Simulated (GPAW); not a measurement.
The system is Al.

```
CELL_PARAMETERS angstrom
2.81246 0.00000 0.00000
-1.40623 2.43566 0.00000
0.00000 0.00000 4.86685
ATOMIC_POSITIONS crystal
Al 0.33333 0.66667 0.25000
Al 0.66667 0.33333 0.75000
```

This isn't the form of Al at room conditions, which is fcc.

* Program: GPAW 26.7.0
* Task: relaxation of cell and atoms
* Functional: PBEsol
* Dispersion: D3
* Potentials or basis: PAW data sets generated in the run's folder for this functional
* Cutoff: 600 eV
* Basis: pw
* k mesh: 11 × 11 × 6
* Occupations: fermi-dirac, width 0.05 eV
* Spin: no spin polarisation

At the start: pressure -2.7 GPa; volume 16.67 Å³/atom.

**Question.** How do energy, volume and symmetry change on relaxing?

**Answer.** Over 6 steps the energy falls by 15.4 meV/atom and the volume is 16.01 Å³/atom (-4.0 %); space group P6_3/mmc (No. 194, to 0.05 Å).

Step by step:
```csv
step,energy change (eV),largest force (eV/Å),pressure (GPa),volume (Å³)
1,0.0000,0.0000,-2.70,33.34
2,-0.0051,0.0000,-2.31,33.14
3,-0.0261,0.0000,0.99,31.71
4,-0.0277,0.0000,1.30,31.59
5,-0.0298,0.0000,0.89,31.73
6,-0.0307,0.0000,0.11,32.01
```

Final structure:
```
Al
1.0
     2.81714    0.00000    0.00000
    -1.40857    2.43972    0.00000
     0.00000    0.00000    4.65784
Al
2
Direct
  0.33333 0.66667 0.25000
  0.66667 0.33333 0.75000
```

Caveat: the real-space grid changes only in steps as the cell moves; pairwise dispersion overbinds metals, which lowers pressure and volume.

The PBEsol+D3 cell relaxation behind this (2 atoms in its input) took 37 s (wall time) on one thread of Intel Xeon 6975P-C (Granite Rapids). The host was shared, so the time is rough.
